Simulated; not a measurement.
**5 trial structures of BeTe**

5 cells of BeTe were relaxed with r2SCAN in a PAW code. Computed values for non-magnetic cells; some structures come from databases, others from prototypes and may be hypothetical.

CsCl type:
Space group Pm-3m (No. 221). a = 3.365 Å, b = 3.365 Å, c = 3.365 Å, α = 90.00°, β = 90.00°, γ = 90.00°

| atom | site | symmetry | x | y | z |
| --- | --- | --- | --- | --- | --- |
| Be | 1a | m-3m | 0.0000 | 0.0000 | 0.0000 |
| Te | 1b | m-3m | 0.5000 | 0.5000 | 0.5000 |

h-MgO type (coordination lost):
Space group P6_3/mmc (No. 194). a = 4.031 Å, b = 4.031 Å, c = 8.144 Å, α = 90.00°, β = 90.00°, γ = 120.00°

| atom | site | symmetry | x | y | z |
| --- | --- | --- | --- | --- | --- |
| Be | 2c | -6m2 | 0.3333 | 0.6667 | 0.2500 |
| Te | 2d | -6m2 | 0.6667 | 0.3333 | 0.2500 |

NiAs type:
Space group P6_3/mmc (No. 194). a = 3.864 Å, b = 3.864 Å, c = 6.003 Å, α = 90.00°, β = 90.00°, γ = 120.00°

| atom | site | symmetry | x | y | z |
| --- | --- | --- | --- | --- | --- |
| Be | 2a | -3m. | 0.0000 | 0.0000 | 0.0000 |
| Te | 2c | -6m2 | 0.3333 | 0.6667 | 0.2500 |

zincblende:
Space group F-43m (No. 216). a = 5.657 Å, b = 5.657 Å, c = 5.657 Å, α = 90.00°, β = 90.00°, γ = 90.00°
```
atom  site  symmetry       x       y       z
  Be    4a      -43m  0.0000  0.0000  0.0000
  Te    4d      -43m  0.2500  0.2500  0.7500
```

database P6_3mc (4 atoms):
Space group P6_3mc (No. 186). a = 3.987 Å, b = 3.987 Å, c = 6.581 Å, α = 90.00°, β = 90.00°, γ = 120.00°

| atom | site | symmetry | x | y | z |
| --- | --- | --- | --- | --- | --- |
| Be | 2b | 3m. | 0.6667 | 0.3333 | 0.5007 |
| Te | 2b | 3m. | 0.6667 | 0.3333 | 0.8743 |

Energies are counted from the lowest cell, each relaxed with the functional named (k spacing about 0.3 1/Å); gaps are on the r2SCAN cells (d direct, i indirect).

| structure | space group | volume (Å³/atom) | E, r2SCAN (meV/atom) | E, PBE (meV/atom) | gap, PBE (eV) | gap, r2SCAN (eV) |
| --- | --- | --- | --- | --- | --- | --- |
| CsCl type | Pm-3m | 19.05 | 1316 | 1119 | none (overlap 2.65) | none (overlap 2.72) |
| h-MgO type (coordination lost) | P6_3/mmc | 28.65 | 232 | 239 | 2.55 i (K–Γ (0.30) → L–M (0.40)) | 3.01 i ((0.229, 0.234, 0) → L–M (0.40)) |
| NiAs type | P6_3/mmc | 19.40 | 565 | 490 | none (overlap 1.16) | none (overlap 1.11) |
| zincblende | F-43m | 22.63 | 0 | 0 | 2.02 i (Γ → X) | 2.38 i (Γ → X) |
| database P6_3mc (4 atoms) | P6_3mc | 22.65 | 6 | 7 | 2.24 i (Γ → M) | 2.57 i (Γ → M) |

Among these cells the lowest with r2SCAN is zincblende, 6 meV an atom below the next, database P6_3mc (4 atoms). Other structures, not computed here, could lie lower. PBE agrees on the lowest cell.

Against zincblende (r2SCAN gap 2.38 eV): h-MgO type (coordination lost) +0.63 eV at +26.6 % volume; database P6_3mc (4 atoms) +0.19 eV at +0.1 % volume.

Spin-orbit coupling is left out, which matters wherever the heavy atoms make up the band edges.

Where bands overlap the cell is a metal at that level, and these k meshes limit energies, forces and stress.

Where an edge lies off the special points, it is a point of the mesh or the k point where a search put PBE's edge or least direct gap, reused for the other functionals, whose own edges may lie a little apart.

Coordinates of k points refer to the reciprocal vectors of the primitive cell of the runs.

Run times: 23 timed runs behind this (inputs of 2 to 4 atoms) took 1.1 s to 2 min of wall time each (median 14 s), on 2 to 4 threads of various AMD EPYC and Arm Neoverse processors. Among them: PBE band structure (5 runs), 1.1 to 11 s each; PBE relaxation (5 runs), 2.8 to 51 s each; r2SCAN single point (5 runs), 1.5 to 17 s each; r2SCAN relaxation (5 runs), 3.7 to 48 s each. Launch command of the longest: `dft run input.yaml --threads 2 --pin off --max-ram 2211MiB --backend cpu --events-out ev --progress --plain --runs-dir out`. This isn't a like-for-like benchmark. The hosts were shared with other jobs. The program was a development build.
